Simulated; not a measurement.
Runs of the program on CrWN2. The structure is trigonal, space group R3m (No. 160). The conventional cell has a = 2.857 Å, b = 2.857 Å, c = 15.989 Å, α = 90.00°, β = 90.00°, γ = 120.00°. W (site symmetry 3m) is surrounded by 6 N at 2.13 to 2.14 Å. Around Cr (site symmetry 3m) lie 6 N at 2.11 Å. Around N (site symmetry 3m) lie 3 Cr at 2.11 Å and 3 W at 2.13 Å. N (site symmetry 3m) has 3 Cr at 2.11 Å and 3 W at 2.14 Å as nearest neighbours. The cell comes from a database or a generator and needn't be the stable form of this composition.

```tsv
task	potentials or basis	spin	k mesh	cutoff (eV)	basis error allowed	pressure (GPa)	moment (μB)	largest force (eV/Å)
band structure	all-electron LAPW, scalar-relativistic	collinear, ferromagnetic start	8 × 8 × 8	352	0.002 eV/atom	-8.7	1.61	(a)
single point	all-electron LAPW, scalar-relativistic	collinear, ferromagnetic start	11 × 11 × 11	382	0.001 eV/atom	-9.1	1.55	0.29
band structure	all-electron LAPW, relativistic spinors	non-collinear, ferromagnetic start, SOC	8 × 8 × 8	352	0.002 eV/atom	-8.7	1.62	0.29
band structure	all-electron LAPW, scalar-relativistic	collinear, ferromagnetic start	11 × 11 × 11	352	0.002 eV/atom	-9.1	1.55	0.29
```

Alike in all rows: level PBEsol; cell as given; smearing fermi-dirac 0.05 eV.

Q: Fill in the values left out.

A: (a) 0.30.

Caveats: a cell with one magnetic atom can't hold antiferromagnetic order, which such compounds often take; the k mesh is thin for a metal, which can move the energy by tens of meV per atom (some runs); the magnetic state may not be the lowest (some runs).

Not every run made on this cell is shown here.

Wall time of the runs with 4 atoms in the input: PBEsol single point, 2.7 min; PBEsol band structure (2 runs), 2.3 to 3.4 min each; PBEsol band structure with spin-orbit coupling, 9.1 min. They ran on 4 threads of various Arm Neoverse and Intel Xeon processors. The times give a sense of scale, and aren't a controlled comparison. The hosts were shared, so the times are rough. The program was a development build.
